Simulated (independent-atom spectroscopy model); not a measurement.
# CaP₂Rh₂: X-ray fluorescence

Material: CaP₂Rh₂, density 6.559 g/cm³ (from a DFT-relaxed cell). Simulated primary fluorescence of a thick homogeneous sample (Sherman equation, xraylib cascade cross sections); no secondary enhancement or detector response. Only a fixed set of main lines is modelled (Kα, Kβ; from Sc Lℓ, Lη, Lα, Lβ1-4,6,15, Lγ1-3; from Gd Mα and Mβ, which are rough), and Siegbahn partners within 80 eV are merged at their weighted mean. Lines under 1 keV or 0.3 % are left out.

Input settings:

```yaml
task: "xrf"
elements: ["Ca", "P", "Rh"]
counts: [1, 2, 2]
density: 6.559   # g/cm^3
photon_energy: 40.0   # keV
incidence_angle: 45   # deg
take_off_angle: 45   # deg
```

Conditions: 40 keV photons, incidence 45°, take-off 45° from the surface.

| energy (keV) | assignment | relative intensity | depth (μm) |
| --- | --- | --- | --- |
| 20.074 | Rh Kα2 | 52.2 | 45 |
| 20.216 | Rh Kα1 | 100.0 | 45 |
| 22.715 | Rh Kβ1,3 | 31.5 | 53 |
| 23.172 | Rh Kβ2 | 5.3 | 54 |

The depth is the 1/e sampling depth of each line in this geometry.

No peak is listed for Ca, P: its lines are not excited, lie outside the range or fall under the cut.
